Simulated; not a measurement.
CdSnAs2:

```
Sn Cd As
1.0
    -3.07305    3.07305    6.02116
     3.07305   -3.07305    6.02116
     3.07305    3.07305   -6.02116
Sn Cd As
2 2 4
Direct
  0.50000 0.50000 0.00000
  0.25000 0.75000 0.50000
  0.75000 0.25000 0.50000
  0.00000 0.00000 0.00000
  0.87500 0.37964 0.00464
  0.12964 0.12500 0.50464
  0.37500 0.87036 0.99536
  0.62036 0.62500 0.49536
```

The cell is a database's computed one.

| Property | Result |
| --- | --- |
| Program | unnamed code |
| Task | relaxation of cell and atoms |
| Functional | PBEsol |
| Potentials or basis | built-in PAW |
| Cutoff | 420 eV (not typed: the program's choice for these potentials) |
| k mesh | 6 × 6 × 6 |
| Occupations | fermi-dirac, width 0.05 eV |
| Spin | no spin polarisation |

At the start: volume 28.43 Å³/atom.

Q: How do energy, volume and symmetry change on relaxing?

A: It ends after 5 steps and the volume is 27.95 Å³/atom (-1.7 %); space group I-42d (No. 122, to 0.05 Å).

The path:
| step | energy change (eV) | largest force (eV/Å) | volume (Å³) |
| --- | --- | --- | --- |
| 1 | 0.0000 | 0.1529 | 227.45 |
| 2 | -0.0133 | 0.0986 | 221.72 |
| 3 | -0.0179 | 0.0109 | 223.52 |
| 4 | -0.0179 | 0.0028 | 223.60 |
| 5 | -0.0172 | 0.0027 | 223.60 |

Final structure:
```cif
data_structure
_symmetry_space_group_name_H-M 'P 1'
_symmetry_Int_Tables_number 1
_cell_length_a 7.3931
_cell_length_b 7.3931
_cell_length_c 7.3931
_cell_angle_alpha 131.242
_cell_angle_beta 131.242
_cell_angle_gamma 71.430
_cell_volume 223.60
loop_
_atom_site_label
_atom_site_type_symbol
_atom_site_fract_x
_atom_site_fract_y
_atom_site_fract_z
_atom_site_occupancy
Sn1 Sn 0.50000 0.50000 0.00000 1
Sn2 Sn 0.25000 0.75000 0.50000 1
Cd1 Cd 0.75000 0.25000 0.50000 1
Cd2 Cd 0.00000 0.00000 0.00000 1
As1 As 0.87500 0.37606 0.00106 1
As2 As 0.12606 0.12500 0.50106 1
As3 As 0.37500 0.87394 0.99894 1
As4 As 0.62394 0.62500 0.49894 1
```

Caveat: the plane-wave basis is chosen anew once the cell has moved, so the energies of steps on either side of that aren't comparable; the PAW data sets come from PBE, with cores solved anew for the run's functional, which leaves a small shift of forces and pressure.

Run time: the PBEsol cell relaxation behind this (8 atoms in its input) needed 89 s on 4 threads of Arm Neoverse V1, with a peak memory of 0.95 GiB. Launch command: `dft run input.yaml --threads 4 --pin off --max-ram 11264MiB --backend cpu --events-out ev --progress --plain --runs-dir out`. The host was shared, and the program was a development build.
